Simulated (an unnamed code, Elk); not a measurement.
# Core holes on Bi in ScBi

```
CELL_PARAMETERS angstrom
0.00000 3.01210 3.01210
3.01210 0.00000 3.01210
3.01210 3.01210 0.00000
ATOMIC_POSITIONS crystal
Sc 0.50000 0.50000 0.50000
Bi 0.00000 0.00000 0.00000
```

The cell is Materials Project entry mp-570632, used as a structure alone.

Level of theory: DFT with LDA, scalar-relativistic, in Elk 11.2.3 (with local patches); a Γ-centred 7×7×7 k mesh, Fermi–Dirac smearing of 0.082 eV, R·Kmax = 7, lmax = 8, sphere radii Sc 2.49, Bi 2.91 bohr, no spin polarisation. all-electron APW+lo with Dirac cores.

Spin–orbit coupling is left out of the bands (the Dirac cores keep it), which matters for the heavy atoms. Elk's basis wasn't converged run by run.

Part or all of an electron is taken from a core state of atom 2 (Bi) and put into the lowest empty bands, so the cell stays neutral. The hole repeats at 4.3 Å and is shared by both spins, which makes its energy higher than that of a spin-polarised hole, most of all for deep s shells.

```tsv
hole	ground-state level below the Fermi level (eV)	ΔE per electron (eV)	level below the new Fermi level (eV)	valence charge drawn into the sphere (e)
0.50 in 3d5/2	2527.20	2545.20	2563.47	?
0.75 in 3d5/2	2527.20	2554.26	2581.63	?
1.00 in 3d5/2	2527.20	2563.34	2599.89	0.846
1.00 in 3d3/2	2637.26	2675.03	2713.23	0.846
```

Question: What belongs in the row "0.50 in 3d5/2", column "valence charge drawn into the sphere (e)"?

Answer: 0.426.

Question: Give the missing entry: row "0.75 in 3d5/2", column "valence charge drawn into the sphere (e)".

Answer: 0.637.

Question: Which two entries should agree by Slater's transition-state argument, and do they?

Answer: The level at half a hole and the energy of the whole hole: 2563.47 against 2563.34 eV, a difference of 0.14 eV. The whole hole costs 36.1 eV more than the depth of the ground-state level.

Question: What spin–orbit splitting do the two whole holes give?

Answer: 111.69 eV, against 110.07 eV between the ground-state levels.

Question: What does the unnamed code give on PAW files with a hole dataset, in the same cell and mesh (cutoff 420 eV, files made under PBE, valence without spin)?

Answer: 3d 2606.70 eV. For p, d and f shells these are weighted means of the spin–orbit lines, which lie above the line of higher j. 

The f density of states in the atom's sphere (states/eV, from each run's Fermi level), which dipole absorption from the hole's shell reaches:

| E (eV) | ground state | whole hole |
| --- | --- | --- |
| -1.0 | 0.006 | 0.001 |
| -0.5 | 0.002 | 0.006 |
| 0.0 | 0.001 | 0.018 |
| 0.5 | 0.006 | 0.040 |
| 1.0 | 0.022 | 0.049 |
| 1.5 | 0.047 | 0.021 |
| 2.0 | 0.029 | 0.017 |
| 2.5 | 0.012 | 0.010 |
| 3.0 | 0.013 | 0.010 |
| 3.5 | 0.009 | 0.019 |
| 4.0 | 0.007 | 0.012 |
| 4.5 | 0.008 | 0.002 |
| 5.0 | 0.016 | 0.013 |
| 5.5 | 0.016 | 0.028 |
| 6.0 | 0.004 | 0.028 |
| 6.5 | 0.010 | 0.022 |
| 7.0 | 0.028 | 0.028 |
| 7.5 | 0.025 | 0.035 |
| 8.0 | 0.021 | 0.040 |
| 8.5 | 0.025 | 0.032 |
| 9.0 | 0.032 | 0.051 |
| 9.5 | 0.043 | 0.097 |

Wall time of the runs with 2 atoms in the input: unnamed code, 3.7 s. They ran on one thread of Arm Neoverse V1. The hosts were shared, so the times are rough. The unnamed code was a development build.
